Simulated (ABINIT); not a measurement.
# Li3ClO (Pm-3m) in ABINIT: settings compared, part 2 of 2

ABINIT 10.8.3 (patched build). Earlier steps stand in the parts before.

## Step 4: Dielectric tensor, PBEsol (cell relaxed at zero pressure by an earlier run)

run.abi reads:

```
# Datasets
ndtset 3

# Pseudopotentials
pp_dirpath "./"
pseudos "Cl.upf, O.upf, Li.upf"

# Structure
acell 3*1.0
rprim
     7.2521538549     0.0000000000     0.0000000000
     0.0000000000     7.2521538549     0.0000000000
     0.0000000000     0.0000000000     7.2521538549
ntypat 3
znucl 17 8 3
natom 5
typat 1 2 3 3 3
chkprim 0
chksymtnons 0
tolsym 1.0e-6
xred
            0.0            0.0            0.0
            1/2            1/2            1/2
            1/2            1/2            0.0
            1/2            0.0            1/2
            0.0            1/2            1/2

# Plane-wave basis
ecut 42.0
ecutsm 0.5

# k points
ngkpt 6 6 6
nshiftk 1
shiftk 0.5 0.5 0.5

# Exchange and correlation
ixc -116133

# Bands and occupations
nband 11
occopt 1

# SCF cycle
nstep 80
diemac 6.0

# Output
prteig 0
prtebands 0
prtwf 0
prtden 0
prtpot 0

# Dataset 1: ground state
kptopt1 1
tolvrs1 1.0e-15
prtwf1 1

# Dataset 2: derivatives of the wave functions by k
iscf2 -3
rfelfd2 2
rfdir2 1 1 1
getwfk2 1
kptopt2 2
nqpt2 1
qpt2 0.0 0.0 0.0
tolwfr2 1.0e-18
prtwf2 1

# Dataset 3: response at q = 0 to electric field
rfelfd3 3
rfdir3 1 1 1
getwfk3 1
getddk3 2
kptopt3 2
nqpt3 1
qpt3 0.0 0.0 0.0
tolvrs3 1.0e-9
```

mrgddb.in reads:

```
merged_DDB
Li3ClO
2
runo_DS1_DDB
runo_DS3_DDB
```

anaddb.abi reads:

```
ddb_filepath "merged_DDB"
output_file "anaddb.abo"
outdata_prefix "ana"
asr 2
chneut 1
dipdip 1
dieflag 2
enunit 0
```

Potentials or basis: PseudoDojo NC SR PBEsol v0.4.1 standard.

Run with:

```console
$ abinit run.abi > log 2>&1
$ mrgddb < mrgddb.in > mrgddb.log 2>&1
$ anaddb anaddb.abi > anaddb.log 2>&1
```

run.abo:

```text
.Version 10.8.3 of ABINIT
 DATASET    1 : space group Pm -3 m (#221); Bravais cP (primitive cubic)
================================================================================
 Values of the parameters that define the memory need for DATASET  1.
     intxc =       0    ionmov =       0      iscf =       7    lmnmax =       6
     lnmax =       6     mgfft =      45  mpssoang =       3    mqgrid =    3001
     natom =       5  nloc_mem =       1    nspden =       1   nspinor =       1
    nsppol =       1      nsym =      48    n1xccc =    2501    ntypat =       3
    occopt =       1   xclevel =       2
       mpw =        4967          nfft =       91125          nkpt =          10
================================================================================
================================================================================

 DATASET    2 : space group Pm -3 m (#221); Bravais cP (primitive cubic)
================================================================================
 Values of the parameters that define the memory need for DATASET  2 (RF).
     intxc =       0      iscf =      -3    lmnmax =       6     lnmax =       6
     mgfft =      45  mpssoang =       3    mqgrid =    3001     natom =       5
  nloc_mem =       1    nspden =       1   nspinor =       1    nsppol =       1
      nsym =      48    n1xccc =    2501    ntypat =       3    occopt =       1
   xclevel =       2
      nfft =       91125          nkpt =         108
================================================================================
================================================================================

 DATASET    3 : space group Pm -3 m (#221); Bravais cP (primitive cubic)
================================================================================
 Values of the parameters that define the memory need for DATASET  3 (RF).
     intxc =       0      iscf =       7    lmnmax =       6     lnmax =       6
     mgfft =      45  mpssoang =       3    mqgrid =    3001     natom =       5
  nloc_mem =       1    nspden =       1   nspinor =       1    nsppol =       1
      nsym =      48    n1xccc =    2501    ntypat =       3    occopt =       1
   xclevel =       2
      nfft =       91125          nkpt =         108
================================================================================
[... 619 lines left out ...]

   2    7   2    7         3.2311824833        -0.0000000000

   3    7   3    7         3.2311824833        -0.0000000000

  Effective charges, in cartesian coordinates,
  (from electric field response)
   if specified in the inputs, charge neutrality has been imposed
     j1       j2             matrix element
  dir pert dir pert     real part    imaginary part

   1    1   1    7        -1.2643828613         0.0000000000
   1    2   1    7        -2.0291504854         0.0000000000
   1    3   1    7         1.1489435131         0.0000000000
   1    4   1    7         1.1489435131         0.0000000000
   1    5   1    7         0.9956463204         0.0000000000
[... 7 lines left out ...]
   3    1   3    7        -1.2643828613         0.0000000000
   3    2   3    7        -2.0291504854         0.0000000000
   3    3   3    7         0.9956463204         0.0000000000
   3    4   3    7         1.1489435131         0.0000000000
   3    5   3    7         1.1489435131         0.0000000000

== END DATASET(S) ==============================================================
================================================================================

 -outvars: echo values of variables after computation  --------
            acell      1.0000000000E+00  1.0000000000E+00  1.0000000000E+00 Bohr
           etotal1    -5.4563698422E+01
           etotal2    -1.6658795667E+01
           etotal3    -5.0833729570E+01
            fcart1    -0.0000000000E+00 -0.0000000000E+00 -0.0000000000E+00
                      -0.0000000000E+00 -0.0000000000E+00 -0.0000000000E+00
                      -0.0000000000E+00 -0.0000000000E+00 -0.0000000000E+00
                      -0.0000000000E+00 -0.0000000000E+00 -0.0000000000E+00
                      -0.0000000000E+00 -0.0000000000E+00 -0.0000000000E+00
            fcart3     0.0000000000E+00  0.0000000000E+00  0.0000000000E+00
                       0.0000000000E+00  0.0000000000E+00  0.0000000000E+00
                       0.0000000000E+00  0.0000000000E+00  0.0000000000E+00
                       0.0000000000E+00  0.0000000000E+00  0.0000000000E+00
                       0.0000000000E+00  0.0000000000E+00  0.0000000000E+00
            rprim      7.2521538549E+00  0.0000000000E+00  0.0000000000E+00
                       0.0000000000E+00  7.2521538549E+00  0.0000000000E+00
                       0.0000000000E+00  0.0000000000E+00  7.2521538549E+00
           strten1     8.3466565050E-08  8.3466565048E-08  8.3466565047E-08
                       0.0000000000E+00  0.0000000000E+00  0.0000000000E+00
           strten3     0.0000000000E+00  0.0000000000E+00  0.0000000000E+00
                       0.0000000000E+00  0.0000000000E+00  0.0000000000E+00
           xangst      0.0000000000E+00  0.0000000000E+00  0.0000000000E+00
                       1.9188372737E+00  1.9188372737E+00  1.9188372737E+00
                       1.9188372737E+00  1.9188372737E+00  0.0000000000E+00
                       1.9188372737E+00  0.0000000000E+00  1.9188372737E+00
                       0.0000000000E+00  1.9188372737E+00  1.9188372737E+00
             xred      0.0000000000E+00  0.0000000000E+00  0.0000000000E+00
                       5.0000000000E-01  5.0000000000E-01  5.0000000000E-01
                       5.0000000000E-01  5.0000000000E-01  0.0000000000E+00
                       5.0000000000E-01  0.0000000000E+00  5.0000000000E-01
                       0.0000000000E+00  5.0000000000E-01  5.0000000000E-01
 Calculation completed.
```

Results:

- Free energy: -1484.7539 eV
- Pressure: 0.0 GPa
- Electronic dielectric tensor (diagonal): 3.23
- Born charges (mean of the diagonal): Cl -1.26; O -2.03; Li +1.10 e

Electronic dielectric tensor:
```
3.23 0.00 0.00
0.00 3.23 0.00
0.00 0.00 3.23
```

Born effective charge tensors (e):
atom 1, Cl
```
-1.26  0.00  0.00
 0.00 -1.26  0.00
 0.00  0.00 -1.26
```
atom 2, O
```
-2.03  0.00  0.00
 0.00 -2.03  0.00
 0.00  0.00 -2.03
```
atom 3, Li
```
1.15 0.00 0.00
0.00 1.15 0.00
0.00 0.00 1.00
```
atom 4, Li
```
1.15 0.00 0.00
0.00 1.00 0.00
0.00 0.00 1.15
```
atom 5, Li
```
1.00 0.00 0.00
0.00 1.15 0.00
0.00 0.00 1.15
```

## Step 5: The runs side by side

| task | level | potentials or basis | cell | k mesh | cutoff (eV) | smearing | stop of the response cycle (tolvrs) | acoustic sum rule (asr) | fine-grid cutoff | cutoff smearing ecutsm (Ha) | pressure (GPa) |
| --- | --- | --- | --- | --- | --- | --- | --- | --- | --- | --- | --- |
| dielectric tensor | LDA | PseudoDojo NC SR LDA v0.4.1 standard | as given | 6 × 6 × 6, shifted | 952 | fixed | 1e-09 | 1 | - | - | - |
| positron lifetime | PBEsol | JTH PAW PBE v2.0 | as given | 5 × 5 × 5 | 517 | fermi-dirac 0.05 eV | - | - | 1034.03 eV | - | -3.2 |
| dielectric tensor | PBEsol | PseudoDojo NC SR PBEsol v0.4.1 standard | cell relaxed at zero pressure by an earlier run | 6 × 6 × 6, shifted | 1143 | fixed | 1e-09 | 2 | - | 0.5 | 0.0 |

Alike in all rows: no spin polarisation.

Caveats: the PAW basis is incomplete for the positron (some runs); the PAW data sets were made with another functional, which shifts forces and pressure a little (some runs).

Absolute energies hang on the potentials; compare differences alone.
